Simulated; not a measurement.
NaAl3: what symmetry allows forces and stress to be

```
Na Al
1.0
    -2.03955    2.20509    4.04067
     2.03955   -2.20509    4.04067
     1.94582    2.11137   -4.04067
Na Al
1 3
Direct
  0.01665 0.00069 0.01734
  0.74825 0.24272 0.49109
  0.24837 0.74284 0.49109
  0.48674 0.51374 0.00048
```

Method: DFT PBE, scalar-relativistic, plane waves, PAW.

Plane waves to 420 eV, a k mesh through Γ of 12×12×12 on the computed 4-atom cell and Gaussian smearing (0.10 eV); no spin polarisation.

This distorted cell has space group Cm, with 2 operations.

Task: Without a calculation: in which directions can each atom feel a force?

Result: A force must be left unchanged by every operation that keeps its atom in place, so it lies in the space that those operations leave fixed. Atoms that the group maps onto each other feel forces of one size.
| atom | site symmetry | operations at the site | equivalent to atom | allowed force (Cartesian) |
| --- | --- | --- | --- | --- |
| Na1 | m | 2 | 1 | in the plane normal to (0.00, 0.00, 1.00) |
| Al2 | 1 | 1 | 2 | any direction |
| Al3 | 1 | 1 | 2 | any direction |
| Al4 | m | 2 | 4 | in the plane normal to (0.00, 0.00, 1.00) |

That leaves 7 independent force components of 12, tied by 2 conditions that the forces sum to zero, so 5 remain. A relaxation in this cell that keeps the symmetry moves the atoms in these directions alone.

Task: And the stress tensor?

Result: It must be invariant under the point group, which leaves 4 independent components: yz, xz vanish.

Task: Do the computed values obey this?

Result: Yes. Forces (eV/Å):
```
Na1 -0.047 -0.507  0.000
Al2  0.170  0.050 -0.170
Al3  0.170  0.050  0.170
Al4 -0.293  0.407  0.000
```

Stress (GPa, compression positive, xx yy zz yz xz xy): 9.81 2.80 5.90 0.00 0.00 1.65. The program imposes the same operations on density, forces and stress, so this confirms the analysis and is no independent test of the calculation.

Timing: the PBE single point behind this (4 atoms in its input) needed 1.7 min of wall time on one thread (processor not recorded). Command: `dft run input.yaml --threads 1 --pin off --max-ram 1331MiB --backend cpu --events-out ev --progress --plain --runs-dir out`. The program was a development build.
